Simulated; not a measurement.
# CaF2: a single-point run

The task is a single-point run on CaF2. The structure is shown as the input types it.

Method: DFT, PBEsol, norm-conserving pseudopotentials, the program's default files, scalar-relativistic.

**What is known from experiment.**

Measured properties of fluorite-type $\mathrm{CaF_2}$ ($Fm\bar{3}m$)

Q: How large is the cubic cell?
A: Powder diffraction on natural fluorite gives $a = 5.4528$ Å for a purple sample, $5.4584$ Å for a light green one and $5.4608$ Å for a blue one [2]. The purple sample's value is unusually small for room temperature; the blue sample's lies closest to the commonly accepted one. Thermal expansion between 0 K and room temperature lengthens the edge by roughly $0.02$ Å, and zero-point motion expands it further, so a static calculation should give a smaller cell.

Q: Where do the zone-centre phonons lie?
A: The main transverse optical mode, from Lorentz fits to infrared spectra of a polished (001) crystal, is at $260\ \mathrm{cm^{-1}}$ at 300 K and $266\ \mathrm{cm^{-1}}$ at 20 K [3]. The lower-temperature value is thus the closer one to a harmonic calculation. The Raman-active $T_{2g}$ mode appears at $320\ \mathrm{cm^{-1}}$ in colourless or light parts of natural crystals [2].

Q: What is the dielectric and optical response?
A: A dielectric-resonator measurement at 29.25 GHz on a Bridgman-grown crystal gives a relative permittivity of $6.483 \pm 0.026$ at 15 K and $6.505 \pm 0.026$ at 81 K [1]. This includes the lattice contribution. The high-frequency constant from the infrared fit, $\varepsilon_\infty = 2.05$ at 300 K [3], leaves it out. At 193.39 nm the refractive index is $1.501917$, from etalon fringes calibrated with prism measurements in the visible [6]. An earlier value quoted there, for 20 °C, is $1.50193$ [6].

Q: What do core-level absorption spectra show?
A: A 25 nm polycrystalline film has a distinct peak at 28 eV, attributed to a $\Gamma$-point exciton with a Ca $3p$ core hole [4]. Electron–hole attraction places such a peak below the corresponding interband onset, so a calculation without it will miss the feature. At the F K-edge, a commercial powder shows a sharp whiteline at 688.0 eV, with further features including 691.3 and 694.7 eV [5].

Q: What is known of the valence band?
A: Photoemission at 21.2 eV from a 1 nm film on silicene/Ag(111) shows a broad valence peak, fitted with components at binding energies of 9.3 and 10.4 eV [7, 8]. These are component centres, not the band edge. Their separation of 1.1 eV is easier to compare with theory than their positions, which depend on the energy reference.

Sources

[1] "Microwave characterisation of CaF2 at cryogenic temperatures using a dielectric resonator technique" (2012, arXiv:1209.0110)
[2] "Mineralogical Characteristics and Luminescent Properties of Natural Fluorite with Three Different Colors" (2022, doi:10.3390/ma15061983)
[3] "Optical and Hidden Transport Properties of BaFe$_{1.91}$Ni$_{0.09}$As$_{2}$ Film" (2020, arXiv:2012.01962)
[4] "Deciphering core-exciton dynamics in CaF$_2$ with attosecond spectroscopy" (2023, arXiv:2311.02888)
[5] "Investigation of per- and polyfluoroalkyl substances (PFAS) in soils and sewage sludges by fluorine K-edge XANES spectroscopy and combustion ion chromatography" (2021, doi:10.1007/s11356-021-17838-z)
[6] "High Accuracy Ultraviolet Index of Refraction Measurements Using a Fourier Transform Spectrometer" (2003, doi:10.6028/jres.108.037)
[7] "Epitaxial growth of crystalline CaF$_2$ on silicene" (2021, arXiv:2108.13536)
[8] "Epitaxial Growth of Crystalline CaF2 on Silicene" (2022, doi:10.1021/acsami.2c06293)

This is context; the session makes no direct comparison.

## (1) The system as given

Symmetry: Fm-3m, No. 225, cubic system. Conventional cell: a = 5.516 Å, b = 5.516 Å, c = 5.516 Å, α = 90.00°, β = 90.00°, γ = 90.00°. Ca (site symmetry m-3m) has 8 F at 2.39 Å as nearest neighbours. F (site symmetry -43m) has 4 Ca at 2.39 Å as nearest neighbours.

Structure file:

```cif
data_structure
_symmetry_space_group_name_H-M 'Fm-3m'
_symmetry_Int_Tables_number 225
_cell_length_a 5.5161
_cell_length_b 5.5161
_cell_length_c 5.5161
_cell_angle_alpha 90.000
_cell_angle_beta 90.000
_cell_angle_gamma 90.000
_cell_volume 167.84
loop_
_atom_site_label
_atom_site_type_symbol
_atom_site_symmetry_multiplicity
_atom_site_Wyckoff_symbol
_atom_site_fract_x
_atom_site_fract_y
_atom_site_fract_z
_atom_site_occupancy
Ca1 Ca 4 a 0.00000 0.00000 0.00000 1
F1 F 8 c 0.25000 0.25000 0.75000 1
```

## (2) Input and run

File input.yaml:

```yaml
crystal:
  lattice:
    - [0.0, 2.7580259682, 2.7580259682]
    - [2.7580259682, 0.0, 2.7580259682]
    - [2.7580259682, 2.7580259682, 0.0]
  atoms:
    - { symbol: Ca, position: [0.0, 0.0, 0.0] }
    - { symbol: F, position: [0.75, 0.75, 0.75] }
    - { symbol: F, position: [0.25, 0.25, 0.25] }
kpoints:
  mp_grid: { grid: [9, 9, 9] }
scf:
  occupations: { method: fermi_dirac, width: 0.03 }
hamiltonian:
  xc: pbesol
  pseudopotentials: { kind: nc }
output:
  forces: true
  stress: true
  eigenvalues: true
  efg: { contact_densities: true }
  populations: true
```

Launch:

```bash
dft run input.yaml --threads 1 --pin off --max-ram 3072MiB --backend cpu --events-out ev --progress --plain --runs-dir out
```

Q: Will this input give a usable result? If not, why, and what should change?

The program refused the input before any cycle. The line that matters: «output.efg without hamiltonian.pseudopotentials.kind: paw|paw_fr|all_electron or hamiltonian.pseudopotentials.kind: all_electron — the all-electron EFG reconstruction needs the PAW one-centre densities; drop the efg request ...»

The program doesn't implement this method for this kind of system or basis.

What to do: choose a set-up that the feature supports.

Timing: the run behind this (3 atoms in its input) lasted 0.03 s of wall time on one thread of Arm Neoverse V1. The host was shared, so the time is rough. The program was a development build.
